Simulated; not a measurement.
## LaFeAsO, one structure, two calculations

Cell: an entry of the Crystallography Open Database (COD) whose atoms were relaxed with PBE, the cell held.

```
La Fe As O
1.0
     4.03533    0.00000    0.00000
     0.00000    4.03533    0.00000
     0.00000    0.00000    8.74090
La Fe As O
2 2 2 2
Direct
  0.50000 0.00000 0.14362
  0.00000 0.50000 0.85638
  0.00000 0.00000 0.50000
  0.50000 0.50000 0.50000
  0.50000 0.00000 0.63658
  0.00000 0.50000 0.36342
  0.00000 0.00000 0.00000
  0.50000 0.50000 0.00000
```

Atoms are numbered from 1 in the order listed; like atoms form one site, named after its first atom.

First run. The numbers come from a DFT calculation (PBE, plane waves and PAW, scalar-relativistic, collinear spin, 420 eV cutoff, Γ-centred 12×12×6 k-points, Fermi–Dirac smearing 0.05 eV). Start moments as typed (μB): 3 on each Fe, none on the rest.

| site | atom | V_zz (10²¹ V/m²) | η | m (μB) |
| --- | --- | --- | --- | --- |
| La | 1 | 1.43 | 0.00 | 0.00 |
| Fe | 3 | -1.05 | 0.00 | 0.00 |
| As | 5 | -1.49 | 0.00 | 0.00 |
| O | 7 | 0.95 | 0.00 | 0.00 |

Second run. The same atoms and settings, except that the start moments (μB) are 0 0 3 -3 0 0 0 0 by atom.

Question: What does the second run give?

Answer: 

| site | atom | V_zz | η | change of V_zz | m (μB) |
| --- | --- | --- | --- | --- | --- |
| La | 1 | 1.97 | 0.00 | +0.54 | 0.00 |
| Fe | 3 | -0.18 | 0.00 | +0.87 | 1.32 |
| As | 5 | -1.50 | 0.00 | -0.01 | 0.00 |
| O | 7 | 1.01 | 0.00 | +0.06 | 0.00 |

The largest change of V_zz is on Fe, from -1.05 to -0.18. The absolute magnetisation of the cell goes from 0.0 to 3.1 μB. Isomer shifts (Fe against α-Fe, from the density at the nucleus and a line fitted to measured compounds for each functional; the lines scatter by about 0.1 mm/s, so smaller changes between functionals mean little): Fe 0.43 → 0.44 mm/s.

The run finds no gap above 0.1 eV (a metal, or nearly one), so the gradients can move by 10 % or more with the k-mesh. Without spin–orbit coupling (the program notes it for La) the gradients can shift by some per cent, and by up to a factor of two, as the program warns. Semilocal functionals can leave a metal where correlation in the d or f shell opens a gap in the real compound, and that would change the values at and beside Fe. With these PAW files V_zz is typically within 2 to 3 % of all-electron values, but misses above 10 % occur on Fe.
For the first run: The start moments die out, and the run ends without spin.
For the second run: The largest force is 0.3 eV/Å, so the atoms aren't at the calculated equilibrium and relaxing them would move these values. The magnetic order is the one that the run reached from its start moments, not necessarily the measured one.

Of two timed runs behind this (inputs of 8 atoms), the shorter took 2.2 min of wall time and the longer 3.1 min, on 4 threads of Arm Neoverse V2. Launch command: `dft run input.yaml --threads 4 --pin off --max-ram 10240MiB --backend cpu --events-out ev --progress --plain --runs-dir out`. The hosts were shared with other jobs. The program was a development build.
